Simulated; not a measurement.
HgSe:

```
Hg Se
1.0
     0.00000    2.90461    2.90461
     2.90461    0.00000    2.90461
     2.90461    2.90461    0.00000
Hg Se
1 1
Cartesian
  0.0000 0.0000 0.0000
  2.9046 2.9046 2.9046
```

Measurements of this composition are mostly on another form, of space group No. 216.

| Quantity | Value |
| --- | --- |
| Program | unnamed code |
| Task | relaxation of cell and atoms |
| Functional | RPBE |
| Dispersion | D4 |
| Potentials or basis | built-in PAW |
| Cutoff | 420 eV (not typed: the program's choice for these potentials) |
| k mesh | 8 × 8 × 8 |
| Occupations | fermi-dirac, width 0.05 eV |
| Spin | no spin polarisation |

At the start: volume 24.51 Å³/atom.

**Question.** How do energy, volume and symmetry change on relaxing?

**Answer.** It ends after 5 steps and the volume is 23.05 Å³/atom (-5.9 %); space group Fm-3m (No. 225, to 0.05 Å).

The path:
```csv
step,energy change (eV),largest force (eV/Å),volume (Å³)
1,0.0000,0.0000,49.01
2,-0.0228,0.0000,44.47
3,-0.0350,0.0000,46.30
4,-0.0353,0.0000,46.10
5,-0.0347,0.0000,46.10
```

Final structure:
```xyz
2
Lattice="0.0000 2.8458 2.8458 2.8458 0.0000 2.8458 2.8458 2.8458 0.0000" Properties=species:S:1:pos:R:3 pbc="T T T"
Hg    0.0000    0.0000    0.0000
Se    2.8458    2.8458    2.8458
```

Caveat: the plane-wave basis is chosen anew once the cell has moved, so the energies of steps on either side of that aren't comparable; pairwise dispersion overbinds metals, which lowers pressure and volume; the PAW data sets come from PBE, with cores solved anew for the run's functional, which leaves a small shift of forces and pressure.

Run time: the RPBE+D4 cell relaxation behind this (2 atoms in its input) took 5.9 s of wall time on 2 threads of Arm Neoverse V1, with a peak memory of 0.34 GiB. The command was `dft run input.yaml --threads 2 --pin off --max-ram 5632MiB --backend cpu --events-out ev --progress --plain --runs-dir out`. The host was shared, so the time is rough. The program was a development build.
